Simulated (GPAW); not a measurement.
Runs of GPAW 26.7.0 on Zn. The structure is cubic, space group Fm-3m (No. 225). Conventional cell: a = 3.930 Å, b = 3.930 Å, c = 3.930 Å, α = 90.00°, β = 90.00°, γ = 90.00°. Zn (site symmetry m-3m) is surrounded by 12 Zn at 2.78 Å. This isn't the form of Zn at room conditions, which is hcp.

| task | level | potentials or basis | cell | k mesh | cutoff (eV) | maxiter | optimizer | fmax | max steps | convergence | gap on the mesh (eV) | pressure (GPa) | relaxed volume (Å³/atom) |
| --- | --- | --- | --- | --- | --- | --- | --- | --- | --- | --- | --- | --- | --- |
| relaxation of cell and atoms | PBEsol+D3(BJ) | PAW data sets generated in the run's folder for this functional, pw | relaxed | 12 × 12 × 12 | 600 | 150 | BFGS | 0.02 eV/Å | 60 | density=1e-05 forces=0.0001 | none | 0.0 | 13.39 |
| relaxation of cell and atoms | PBEsol+D3(BJ)+ATM | PAW data sets generated in the run's folder for this functional, pw | relaxed | 12 × 12 × 12 | 600 | 150 | BFGS | 0.02 eV/Å | 60 | density=1e-05 forces=0.0001 | none | 0.0 | 13.54 |
| band structure | LDA | the program's PAW data sets (release 1.2.1) made for this functional, pw | as given | 12 × 12 × 12 | 600 | 150 | - | - | - | - | - | -8.9 | - |
| band structure | PBE | GPAW PAW data sets (gpaw-data 1.2.1), pw | as given | 12 × 12 × 12 | 600 | 150 | - | - | - | - | - | -0.5 | - |
| relaxation of cell and atoms | PBEsol+D3 | PAW data sets generated in the run's folder for this functional, pw | relaxed | 12 × 12 × 12 | 600 | 150 | BFGS | 0.02 eV/Å | 60 | density=1e-05 forces=0.0001 | none | 0.0 | 13.46 |
| band structure | RPBE | the program's PAW data sets (release 1.2.1) made for this functional, pw | as given | 12 × 12 × 12 | 600 | 150 | - | - | - | - | - | 2.8 | - |
| band structure | revPBE | the program's PAW data sets (release 1.2.1) made for this functional, pw | as given | 12 × 12 × 12 | 600 | 150 | - | - | - | - | - | 1.9 | - |
| relaxation of cell and atoms | PBEsol | PAW data sets generated in the run's folder for this functional, pw | relaxed | 12 × 12 × 12 | 600 | 150 | BFGS | 0.02 eV/Å | 60 | density=1e-05 forces=0.0001 | none | -0.1 | 14.08 |
| relaxation of cell and atoms | PBEsol+D4 | PAW data sets generated in the run's folder for this functional, pw | relaxed | 12 × 12 × 12 | 600 | 150 | BFGS | 0.02 eV/Å | 60 | density=1e-05 forces=0.0001 | none | -0.2 | 13.76 |
| band structure | BLYP | PAW data sets generated in the run's folder for this functional, pw | as given | 12 × 12 × 12 | 600 | 150 | - | - | - | - | - | (b) | - |
| single point | LDA | the program's PAW data sets (release 1.2.1) made for this functional, pw | as given | 9 × 9 × 9 | 500 | 120 | - | - | - | default | none | (a) | - |
| single point | PBE | GPAW PAW data sets (gpaw-data 1.2.1), pw | strain = -0.02 | 12 × 12 × 12 | 600 | 150 | - | - | - | - | none | -0.4 | - |

Alike in all rows: no spin polarisation; smearing fermi-dirac 0.05 eV.

Q: Fill in the values left out.

A: (a) -9.0; (b) 5.6.

Caveats: the real-space grid changes only in steps as the cell moves (some runs); pairwise dispersion overbinds metals, which lowers pressure and volume (some runs); the cutoff is short for stress and forces, so pressures can be off by a GPa or more (some runs); the density grid can change from cell to cell, which puts small steps into energies and stress (some runs).

A gap of «none» marks a metal or a gap under the smearing width.

Timing: 12 timed runs behind this needed 3.7 to 45 s of wall time each (median 19 s), on one thread of Arm Neoverse V1 or Arm Neoverse V2. Of these: LDA single point, 3.7 s; PBE band structure, 13 s; RPBE band structure, 13 s; PBE single point, 24 s; PBEsol+D4 cell relaxation, 40 s; PBEsol+D3(BJ) cell relaxation, 43 s. This isn't a like-for-like benchmark. The hosts were shared with other jobs.
